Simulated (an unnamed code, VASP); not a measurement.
## HfO2 in two plane-wave programs

Wanted: the spread between two codes on one cell, functional and k mesh. The cell is taken from a series of runs on this material, whose earlier steps may have relaxed, scaled, displaced or heated it; both programs get it as it stands.

Program: the unnamed code. Level of theory: plane waves, with VASP 6.6.1 beside it; PBEsol. Results are calculated unless marked as measured.

**1. Set-up**

The cell holds 96 atoms: 32 Hf and 64 O. Its edges and angles: a = 10.192 Å, b = 10.355 Å, c = 10.542 Å, α = 90.0°, β = 99.6°, γ = 90.0°. It derives from HfO2 (HfO2 (P2_1/c)). Nearest the centre at fractional (0.656, 0.605, 0.465): O91 at 1.26 Å, O88 at 1.27 Å, Hf25 at 1.72 Å, Hf32 at 1.74 Å, O65 at 2.53 Å, O82 at 2.66 Å, Hf18 at 2.67 Å, O93 at 2.75 Å. The cell carries charge +1.

**2. The unnamed code: single point, PBEsol**

The unnamed code runs on its PAW soft_1 files.

A single point takes one fixed geometry, so differences don't come from the geometry; what else differs is listed under the comparison.

input.yaml reads:

```yaml
crystal:
  checkpoint: "../qp1_M1_trap.semirelax.run"
  host: checkpoint
total_charge: 1
basis:
  ecutwfc: 420
  xc_grid: 2
hamiltonian:
  xc: pbesol
  pseudopotentials: { kind: paw, paw: { folder: soft_1 }, xc_functional: pbe }
kpoints:
  mp_grid: { grid: [1, 1, 1] }
magnetization:
  spin_polarized: true
  initial_magnetization: 1
  spin_locking: { lock_magnetization: hard }
scf:
  occupations: { method: fermi_dirac, width: 0.01 }
  max_iter: 80
output:
  forces: true
  charged_corrections:
    epsilon: [[5.04, 0.0, 0.14], [0.0, 5.07, 0.0], [0.14, 0.0, 4.75]]
    static_epsilon: [[20.65, 0.0, 1.35], [0.0, 18.84, 0.0], [1.35, 0.0, 15.26]]
    defect_position: [0.656041, 0.605185, 0.46519]
  eigenvalues: true
  eigenstates: { localisation: true }
  efg: {}
checkpoint:
  read: "../qp1_M1_trap.semirelax.run"
  write: "../qp1_M1_trap.semi.run"
  compress: false
  write_wavefunctions: false
  write_every: 100000
```

The run is started by

```bash
dft run input.yaml --threads 32 --pin off --max-ram 84787MiB --backend cuda --events-out ev --progress --plain --runs-dir out --max-vram 78GiB
```

Numbers of over 12 decimals in the logs are rounded to 6 here.

The program printed:

```text
crystal.checkpoint: the structure is that of <dir>, a `relax` run, at its step 4: its result, under pbesol at a charge of 1 e; 96 atoms read, 2 with a starting moment; crystal.structure_sha256 for this input is
Hf: output.efg is read without spin–orbit coupling, which moves field gradients at and beside such atoms by some per cent and up to a factor of two; PAW files take it under magnetization.noncollinear and magnetization.spin_orbit
Engine: dft, aarch64-unknown-linux-gnu
Pseudopotentials: kind: paw
Pseudopotential: Hf, paw, valence charge 26, recommended cutoff 420 eV (normal), soft_1/Hf.paw
Pseudopotential: O, paw, valence charge 6, recommended cutoff 420 eV (normal), soft_1/O.paw
Functional definition: PBEsol
  exchange = pbesol_x
  correlation = pbesol_c
device memory: the entry about to start is reckoned to put 7.7 GiB on a device that reports 168.9 GiB free (of which the cap on the GPU budget leaves the run 78.0 GiB)
GPU FFT provider: cuFFT
GPU libraries: cuBLAS 13.8.1, cuFFT 12.4.0, cuSOLVER 12.3.2
GPU matrix products: emulated (plane waves: as basis.precision tells), large ones in fixed point in workspaces of 1.00 GiB
Crystal: 96 atoms, lattice volume = 1096.995 Å³
Basis set: ecut = 420 eV, 21487 PW (Γ), exchange–correlation on 144×144×144 points (8 copies of the dense FFT grid, shifted against one another)
Bands: 730, of which v1, the nominal top of the filled ones, is band 608 counted from 1 (607 counted from 0)
Symmetry: 1 space group operations
Space group: P1 (ITA 1), of the structure as read, at distance tolerance 1.0e-4 Å
Magnetic group: BNS 1.1 (UNI 1), of the structure as read, at distance tolerance 1.0e-4 Å
k-points: 1
Non-local potential: Hf, projectors of the file, l = 0: 3, l = 1: 2, l = 2: 2, l = 3: 3
Non-local potential: O, projectors of the file, l = 0: 2, l = 1: 2, l = 2: 1
PAW form: soft (Blöchl's): semilocal exchange-correlation on the pseudo side does not see the compensation charge
PAW frozen core: Hf, regenerated for the run's functional, and the local potential with it (the file was generated under x = pbe(κ = 0.804, μ = 0.219515), c = pbe(β = 0.066725))
PAW frozen core: O, regenerated for the run's functional, and the local potential with it (the file was generated under x = pbe(κ = 0.804, μ = 0.219515), c = pbe(β = 0.066725))
PAW one-centre angular grid: Hf, 590 points (default); XC on 64 Gauss nodes
PAW one-centre angular grid: O, 110 points (default); XC on 64 Gauss nodes
Initial density: read from a saved state, or passed on in memory by an earlier SCF of this step, an earlier step, the calling program or the single point that the run made first
Starting moments: Σ|m| = 1 μB on 2 of 96 sites; this step starts from the density that it was given
Initial wavefunctions: those read from a saved state, or passed on in memory by an earlier step or the calling program
GPU buffer pool allocated for 373248 grid points (all kernels)
GPU transforms: local potential and band sums: pruned to the plane-wave sphere, on 72×72×72
Functional: x = pbesol(κ = 0.804, μ = 0.123457), c = pbesol(β = 0.046)
SCF iter   1: F=—  HF=-535246.784988 eV  |Δ(HF+E_count)|=         —  Δρ=5.95e-7 (↑3.24e-7 ↓5.95e-7)  dr2=1.09e-8  dr2_m=5.29e-10  M=1.000 μB ∫|m|=1.242 μB  Hψ=3614
preconditioner: auto → Resta (q_TF=auto, 2.775 Å⁻¹)  ε∞=5.5  [insulator: Δε(μ)=0.097 eV  Ē_g=18.007 eV  σ=0.010 eV  W_gap=0.98  n_scr=410 (ndim 8)  ℏωp=38.0 eV  f_vac=0.074  D(μ)=1.54/eV (n_scr^D=0)  ε∞_Penn≈5.5]
spin=Collinear: Resta preconditioning applied to the charge; magnetization (m = ρ↑ − ρ↓) channel mixes plain (no charge-response kernel on spin).
SCF iter   2: F=-535246.784988 eV  HF=-535246.784988 eV  |Δ(HF+E_count)|=   1.28e-9  Δρ=5.30e-7 (↑2.76e-7 ↓5.30e-7)  dr2=1.05e-8  dr2_m=4.57e-10  M=1.000 μB ∫|m|=1.242 μB  Hψ=2066
SCF 1 converged in 2 iterations: F = -535246.784988 eV  dr2 = 1.05e-8
  greatest PAW one-centre occupation: 0.999 electrons in one spin orbital (limit 2), on the Hf atom at site 38 (counted from 0), in its partial waves of l = 3
SCF converged after 2 iterations
Magnetization: 1.0000 μB (608.0000 up, 607.0000 down)
Absolute magnetization: 1.2491 μB (∫|ρ↑−ρ↓|, with the PAW one-centre terms)
Spin contamination: 0.0009 ħ² per cell (⟨S²⟩ above its minimum at these occupations)
Per-site moments (μB) at R_I (Å): [(-0.00102106, 0.841928), (-0.00108039, 0.842107), (-0.0010803, 0.842090), (-0.00102098, 0.841928), (0.000541359, 0.880596), (0.000556136, 0.880466), (0.000555306, 0.880454), (0.000541011, 0.880591), (0.029743, 0
Free energy (F): -535246.784988 eV
Harris-Foulkes:  -535246.784988 eV  (|F-HF|=3.84e-9)
Internal energy: -535246.784080 eV  (E = F + TS)
E sigma→0 (E₀):  -535246.784534 eV
Entropy (-TS):   -0.000908 eV (-0.009 meV/atom)
Fermi energy:    12.964961 (↑ 14.944890, ↓ 12.961840) eV
--- Per-component energies (eV) ---
  E_band       = -1272.845882
  E_kinetic    = 23746.099144
  E_local      = -235903.899646  (includes V_loc(G=0)·N_el)
  E_nonlocal   = 5643.559141
  E_hartree    = 112041.120491
  E_xc         = -12975.651260
  E_vxc        = -13935.958712  (∫ρ·V_xc dr)
  E_paw        = -252581.202912  (= ΣΔE_a)
  E_vpaw       = -4904.928842  (= ΣTr[D̂ρ^β])
  E_aug_tail   = 0.052188  (compensation charges beyond the density's cutoff)
  E_ewald      = -175259.153451
  E_core_change = 42.292224  (= ΣΔE_core)
  E_smearing   = -0.000908  (= −TS)
  E_closure    = -0.000000  (closes the sum)
  E_deformation_potential = 22.405255  (in the stress; not in F)
  Σ components = -535246.784988   (vs F -535246.784988, Δ=0.00e0)
--- Forces (eV/Å), atoms counted from 1 ---
  atom   1  Hf     0.01694982     0.00403486     0.00443684
  atom   2  Hf    -0.01386478     0.00399370    -0.00783302
  atom   3  Hf    -0.01407636    -0.00424361    -0.00730167
  atom   4  Hf     0.01709778    -0.00412044     0.00541329
  atom   5  O     -0.00047729    -0.00358080     0.00132931
  atom   6  O     -0.00096321    -0.00233943    -0.00124469
  [... 90 more lines of this table ...]
  max |Σ_I F_I| component: 4.88e-6 eV/Å
--- PAW observables at the nuclei: V_zz in 10²¹ V/m², potentials from the cell's mean, atoms counted from 1 ---
  atom   1  Hf V_zz =   +12.466345   η = 0.1073   by run symmetry: allowed
            electrostatic potential = -14184.492636 V   contact ρ = 8663423.857163 e/Å³   contact ρ_s (e/Å³): all electrons -0.084675, valence -0.083578
  atom   2  Hf V_zz =   +12.411174   η = 0.1065   by run symmetry: allowed
            electrostatic potential = -14184.492187 V   contact ρ = 8663423.837662 e/Å³   contact ρ_s (e/Å³): all electrons -0.088728, valence -0.087580
  atom   3  Hf V_zz =   +12.408325   η = 0.1059   by run symmetry: allowed
            electrostatic potential = -14184.492254 V   contact ρ = 8663423.838676 e/Å³   contact ρ_s (e/Å³): all electrons -0.088737, valence -0.087579
  [... 186 more lines of this table ...]
--- Charged-cell corrections in eV (Makov–Payne, q = +1.000 e, ε = [[5.040, 0.000, 0.140], [0.000, 5.070, 0.000], [0.140, 0.000, 4.750]] of the electrons, [[20.650, 0.000, 1.350], [0.000, 18.840, 0.000], [1.350, 0.000, 15.260]] with the ions) ---
  F (periodic)     = -535246.784988  (uncorrected; the corrections below are reported, never added to it)
  E_corr1          = +0.400503  (monopole, q²α_M/2ε̄L, of the cell on which ε is isotropic)
  F Makov-Payne    = n/a  (the rows are of the electrons' constant alone; dft place-levels tells what screens the charge)
  no potential alignment in this run, which stands beside a crystal: run the host's input off dft write-host-input, and read the two finished runs by dft place-levels (neither reads a slab, a wire or a sheet, whose cell leaves a vacuum)
--- Band table (eV) ---
  k-point 0 ↑: bands = ["-47.2640", "-47.2553", "-47.2546", "-47.2546", "-47.2526", "-47.2526", "-47.2508", "-47.2507", "-47.2505", "-47.2505", "-47.2501", "-47.2501", "-47.2489", "-47.2488", "-47.247
  k-point 0 ↓: bands = ["-47.2651", "-47.2565", "-47.2557", "-47.2557", "-47.2537", "-47.2537", "-47.2519", "-47.2519", "-47.2517", "-47.2517", "-47.2513", "-47.2513", "-47.2500", "-47.2500", "-47.248
```

Elapsed: 5.7 s, on 1 × NVIDIA GB200 (shared by up to 2 runs) with 32 threads of Arm Neoverse V2, shared host; peak memory 2.5 GiB.

**3. VASP: single point, PBEsol**

The same cell, functional, mesh and smearing now go to VASP, with its own data sets.

Lines of VASP's logs that name or quote its potential files are left out.

INCAR reads:

```
SYSTEM = HfO2
PREC = Accurate
ENCUT = 520
EDIFF = 1E-06
NELM = 200
ISMEAR = -1
SIGMA = 0.01
LREAL = Auto
ALGO = Normal
GGA = PS
NELECT = 703
NBANDS = 424
ISPIN = 2
MAGMOM = -0 -0 -0 -0 -0 -0 -0 -0 -0 -0 -0 -0 -0 -0 -0 -0 -0 -0 -0 -0 -0 -0 -0 -0 -0 -0 -0 -0 -0 -0 -0 -0 0 0 0 0 0.03 0.03 0.03 0.03 0 0 0 0 0.03 0.03 0.03 0.03 0 0 0 0 0.03 0.03 0.03 0.03 0 0 0 0 0.03 0.03 0.03 0.03 0 0 0 0 0.03 0.03 0.03 0.03 0 0 0 0 0.03 0.03 0.03 0.03 0 0 0 0 0.03 0.03 0.03 0.03 0 0 0 0 0.03 0.03 0.03 0.03
LASPH = .TRUE.
LMAXMIX = 4
LORBIT = 11
LWAVE = .FALSE.
LCHARG = .FALSE.
ISIF = 2
NUPDOWN = 1
GGA_COMPAT = .FALSE.
NCORE = 2
```

POSCAR reads:

```
HfO2
1.0
   10.1921257932      0.0000000000     -0.0032999275
    0.0000000000     10.3550596564      0.0000000000
   -1.7563578074      0.0000000000     10.3946748381
Hf O
32 64
Direct
    0.1389568750      0.2284056250      0.3542843750
    0.3610318750      0.4784218750      0.3959943750
[... 7 atom lines left out ...]
    0.3610318750      0.9784218750      0.3959943750
    0.3610318750      0.7709031250      0.1459943750
[... 3 atom lines left out ...]
    0.3610318750      0.7709031250      0.6459943750
    0.1389568750      0.5209193750      0.6042843750
    0.6390256250      0.2284218750      0.3542156250
    0.8611006250      0.4784056250      0.3959256250
[... 3 atom lines left out ...]
    0.8611006250      0.4784056250      0.8959256250
    0.8611006250      0.2709193750      0.6459256250
    0.6390256250      0.0209031250      0.6042156250
    0.6390256250      0.7284218750      0.3542156250
    0.8611006250      0.9784056250      0.3959256250
    0.8611006250      0.7709193750      0.1459256250
    0.6390256250      0.5209031250      0.1042156250
    0.6390256250      0.7284218750      0.8542156250
[... 1 atom line left out ...]
    0.8611006250      0.7709193750      0.6459256250
    0.6390256250      0.5209031250      0.6042156250
    0.2236431250      0.3707412500      0.4901918750
[... 4 atom lines left out ...]
    0.4652318750      0.4169756250      0.0788637500
    0.4652318750      0.3323493750      0.3288637500
[... 6 atom lines left out ...]
    0.4652318750      0.4169756250      0.5788637500
[... 3 atom lines left out ...]
    0.2764200000      0.6207550000      0.2601043750
[... 4 atom lines left out ...]
    0.4652318750      0.8323493750      0.3288637500
    0.0349475000      0.5821481250      0.4212587500
[... 2 atom lines left out ...]
    0.2764200000      0.6285700000      0.5101043750
[... 1 atom line left out ...]
    0.0349475000      0.6671768750      0.6712587500
    0.4652318750      0.9169756250      0.5788637500
[... 2 atom lines left out ...]
    0.7236375000      0.3707550000      0.4901056250
[... 2 atom lines left out ...]
    0.7236375000      0.3785700000      0.2401056250
[... 2 atom lines left out ...]
    0.9651100000      0.3321481250      0.3289512500
    0.5348256250      0.0823493750      0.4213462500
[... 2 atom lines left out ...]
    0.7764143750      0.1285837500      0.5100181250
    0.7236375000      0.3785700000      0.7401056250
[... 1 atom line left out ...]
    0.9651100000      0.4171768750      0.5789512500
[... 2 atom lines left out ...]
    0.7236375000      0.8707550000      0.4901056250
    0.7764143750      0.6207412500      0.2600181250
[... 1 atom line left out ...]
    0.7236375000      0.8785700000      0.2401056250
    0.5348256250      0.6669756250      0.1713462500
[... 1 atom line left out ...]
    0.9651100000      0.8321481250      0.3289512500
    0.5348256250      0.5823493750      0.4213462500
[... 1 atom line left out ...]
    0.7764143750      0.6207412500      0.7600181250
    0.7764143750      0.6285837500      0.5100181250
    0.7236375000      0.8785700000      0.7401056250
    0.5348256250      0.6669756250      0.6713462500
    0.9651100000      0.9171768750      0.5789512500
[... 1 atom line left out ...]
    0.5348256250      0.5823493750      0.9213462500
```

KPOINTS reads:

```
Automatic mesh
0
Gamma
1 1 1
0 0 0
```

The projector-augmented-wave data sets are Hf_pv and O (PBE family, release 64).

The run is started by

```bash
mpirun -np 8 vasp_gam
```

The program printed:

```text
[banner, memory and clock lines left out]
running    8 mpi-ranks, on    1 nodes
[...]
|                                                                             |
|               ----> ADVICE to this user running VASP <----                  |
|                                                                             |
|     You enforced a specific xc type in the INCAR file but a different       |
|     [... a line on the potential file left out ...]
|     I HOPE YOU KNOW WHAT YOU ARE DOING!                                     |
|                                                                             |

 LDA part: xc-table for (Slater+PW92), standard interpolation
 POSCAR, INCAR and KPOINTS ok, starting setup
[...]
entering main loop
       N       E                     dE             d eps       ncg     rms          rms(c)
DAV:   1     0.791185755489E+04    0.79119E+04   -0.44678E+05  1696   0.176E+03
DAV:   2    -0.300882153039E+03   -0.82127E+04   -0.78194E+04  2288   0.508E+02
DAV:   3    -0.115195283187E+04   -0.85107E+03   -0.84257E+03  1936   0.146E+02
DAV:   4    -0.117488242013E+04   -0.22930E+02   -0.22842E+02  1976   0.244E+01
DAV:   5    -0.117534378252E+04   -0.46136E+00   -0.46042E+00  1968   0.340E+00BRMIX: very serious problems
 the old and the new charge density differ
 old charge density:   704.00000 new  702.99998
    0.321E+02
DAV:   6    -0.102511551336E+04    0.15023E+03   -0.81078E+02  1968   0.410E+01    0.263E+02
DAV:   7    -0.102208285107E+04    0.30327E+01   -0.55497E+01  1968   0.135E+01    0.105E+02
DAV:   8    -0.102192996166E+04    0.15289E+00   -0.45021E+00  2144   0.322E+00    0.124E+01
DAV:   9    -0.102168505420E+04    0.24491E+00   -0.22323E+00  2176   0.278E+00    0.928E+00
[...]
DAV:  17    -0.102169510186E+04    0.27263E-05   -0.94175E-05  2216   0.144E-02    0.137E-02
DAV:  18    -0.102169510327E+04   -0.14118E-05   -0.44852E-06  1608   0.331E-03    0.917E-03
DAV:  19    -0.102169510356E+04   -0.28704E-06   -0.38048E-07  1040   0.136E-03
   1 F= -.10216951E+04 E0= -.10216946E+04  d E =-.103198E-02  mag=     1.0000
```

Parts of OUTCAR (step 3):

```text
  FREE ENERGIE OF THE ION-ELECTRON SYSTEM (eV)
  ---------------------------------------------------
  free  energy   TOTEN  =     -1021.6951035579 eV

  energy  without entropy=    -1021.6940715810  energy(sigma->0) =    -1021.69458757

 magnetization (x)
# of ion       s       p       d       tot
------------------------------------------
    1       -0.000  -0.001  -0.003  -0.004
    2       -0.000  -0.001  -0.003  -0.004
    3       -0.000  -0.001  -0.003  -0.004
    4       -0.000  -0.001  -0.003  -0.004
    5       -0.000  -0.001  -0.003  -0.004
    6       -0.000  -0.001  -0.003  -0.004
    7       -0.000  -0.001  -0.003  -0.004
    8       -0.000  -0.001  -0.003  -0.004
    9       -0.000  -0.001  -0.003  -0.004
   10       -0.000  -0.001  -0.003  -0.004
   11       -0.000  -0.001  -0.003  -0.004
   12       -0.000  -0.001  -0.003  -0.004
   13       -0.000  -0.001  -0.003  -0.004
[...]
--------------------------------------------------
tot          0.006   0.897  -0.090   0.812
```

The cell is charged against a uniform background. Harder data sets than Hf_pv exist (the GW ones), and pressures, volumes and forces can shift noticeably with them.

**4. Side by side**

Known differences besides the potentials themselves: VASP starts from the moments at which the unnamed code ended; the cutoff is 420 eV in the unnamed code and 520 eV in VASP (PREC = Accurate, projectors in real space); the unnamed code makes its cores anew for this functional, VASP keeps those of its PBE data sets. Total energies have different zeros and are not compared.

Compared:

```csv
quantity,unnamed code,VASP,difference
"total moment, fixed by the input (μB)",1.00,1.00,0.00
```

Forces on 10 of the 96 atoms, those with the largest forces and the largest differences (eV/Å; atoms numbered as in POSCAR):

```csv
atom,"unnamed code x, y, z","VASP x, y, z"
Hf1,"0.017, 0.004, 0.004","-0.024, -0.007, -0.056"
Hf4,"0.017, -0.004, 0.005","-0.024, 0.007, -0.056"
Hf5,"0.016, 0.004, 0.005","-0.024, -0.007, -0.056"
Hf8,"0.017, -0.004, 0.004","-0.024, 0.007, -0.056"
Hf9,"0.018, 0.004, 0.005","-0.024, -0.007, -0.056"
Hf10,"-0.014, 0.004, -0.008","0.027, -0.007, 0.054"
Hf12,"0.017, -0.004, 0.005","-0.024, 0.007, -0.056"
Hf13,"0.017, 0.004, 0.005","-0.024, -0.007, -0.056"
Hf16,"0.017, -0.004, 0.005","-0.024, 0.007, -0.056"
Hf27,"-0.018, -0.004, -0.005","0.024, 0.007, 0.056"
```

The forces differ by 34 meV/Å r.m.s., where the r.m.s. force is 0.007 eV/Å in the unnamed code and 0.030 eV/Å in VASP: the atoms lie near their places of rest in the unnamed code, so a percentage would say little (all taken over all components). The cell carries a charge of +1 e against a uniform background, so its pressure also hangs on how the neutralising background is counted, and in a defect's cell a gap may be the spacing between its levels.

**5. Summary of results**

```yaml
r_m_s_force_difference_single_point_pbesol: 34 meV/Å
```

**Reading.** The r.m.s. force difference is 34 meV/Å (single point, PBEsol), beyond the 12 meV/Å picked in this series as the mark of a large difference. The data sets hold unlike numbers of valence electrons (1215 in the unnamed code and 703 in VASP), so part of the differences may come from the potentials. What causes the difference of the single point, PBEsol pair stays open here. Such differences can come from data sets, numerical settings and the points named under the comparisons, not from the functional's error against experiment.

[Lines on the potential files, build, host, timing and source positions are cut from VASP's logs without a mark.]

[Logs are printed without paths, hosts, clocks, repeated set-up lines and the standing remarks that a program may print on its own settings, such as how far it seeks lower states.]

[Hosts, paths, dates, database ids (printed as entryN), source tags and the programs' standing remarks are cut or masked in the printed files.]

[VASP runs that did not converge can be left out without a line of their own.]
